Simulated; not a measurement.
TlCrTe2:

```
CELL_PARAMETERS angstrom
4.10983 0.00000 0.00000
-2.05492 3.55922 0.00000
0.00000 0.00000 7.94888
ATOMIC_POSITIONS crystal
Tl 0.00000 0.00000 0.00000
Te 0.33333 0.66667 0.31670
Te 0.66667 0.33333 0.68330
Cr 0.00000 0.00000 0.50000
```

The cell comes from a database or a generator and needn't be the stable form of this composition.

Base run:

```yaml
Program: an electronic-structure code
Functional: r2SCAN
Potentials_or_basis: built-in PAW
Cutoff: "500 eV (not typed: the program's choice for these potentials)"
k_mesh: 8 × 8 × 4
Occupations: fermi-dirac, width 0.05 eV
Spin: collinear spin, ferromagnetic start
Starting_moments: "[0.0, 0.0, 0.0, 3.0] μB"
Hubbard_terms: Cr d U = 4 eV
```

Its results: band gap on the k mesh none (metal or under the smearing width); pressure 2.3 GPa; net moment 3.07 μB per cell; site moments Tl -0.05; Te -0.31; Cr +3.78 μB; largest force 0.429 eV/Å.

Problem. The run is repeated on the same cell with these changes: hubbard terms from Cr d U = 4 eV to Cr d U = 6 eV. What comes out?

Solution. Band gap on the k mesh none (metal or under the smearing width); pressure 3.4 GPa; net moment 3.10 μB per cell; site moments Tl -0.05; Te -0.36; Cr +3.95 μB; largest force 0.657 eV/Å.

Caveats: the magnetic or orbital state may not be the lowest; spin-orbit coupling is left out, which moves the levels of the heavy elements; a cell with one magnetic atom can't hold antiferromagnetic order, which such compounds often take; the PAW data sets come from PBE, with cores solved anew for the run's functional, which leaves a small shift of forces and pressure; the U is typed as a test and isn't derived for this compound.

Time and hardware: of two timed runs behind this (r2SCAN+U band structure; inputs of 4 atoms), the shorter needed 52 s of wall time and the longer 58 s, on 2 threads of Intel Xeon Platinum 8488C (Sapphire Rapids). Launch command: `dft run input.yaml --threads 2 --pin off --max-ram 5632MiB --backend cpu --events-out ev --progress --plain --runs-dir out`. The hosts were shared with other jobs. The program was a development build.
